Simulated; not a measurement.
Sc across functionals

```
Sc
1.0
     0.00000    2.27050    2.27050
     2.27050    0.00000    2.27050
     2.27050    2.27050    0.00000
Sc
1
Cartesian
  0.0000 0.0000 0.0000
```

The cell is COD entry 9008483, as deposited and not checked against the literature; nothing was relaxed.

Spin polarisation is left out, and whether a magnetic state lies lower isn't shown here.

One fixed cell is solved with several functionals by full-potential LAPW, scalar-relativistically. A positive pressure means that the functional wants a larger cell.

Settings: a Γ-centred 12×12×12 k mesh, Fermi–Dirac smearing of 0.03 eV, basis error target 0.25 meV/atom, no spin polarisation.

Task: One of the runs gave P (GPa) = 2.95, lowest level at Γ above −25 eV, from the valence-band top or, without a gap, the Fermi level (eV) = -5.28. Which setting was it?
A. PBE
B. PBEsol
C. LDA
D. r²SCAN

Result: A. The full set:
```
setting  P (GPa)  lowest level at Γ above −25 eV, from the valence-band top or, without a gap, the Fermi level (eV)
    PBE     2.95                                                                                              -5.28
    LDA    -2.44                                                                                              -5.24
 PBEsol     0.47                                                                                              -5.29
 r²SCAN     3.89                                                                                              -5.66
```

Run times: 4 timed runs behind this took 5.1 to 7.6 s of wall time each, on one thread of Arm Neoverse V1 (where recorded). Launch command: `dft run input.yaml --threads 1 --pin off --max-ram 2048MiB --backend cpu --events-out ev --progress --plain --runs-dir out`. Some hosts were shared, and the program was a development build.
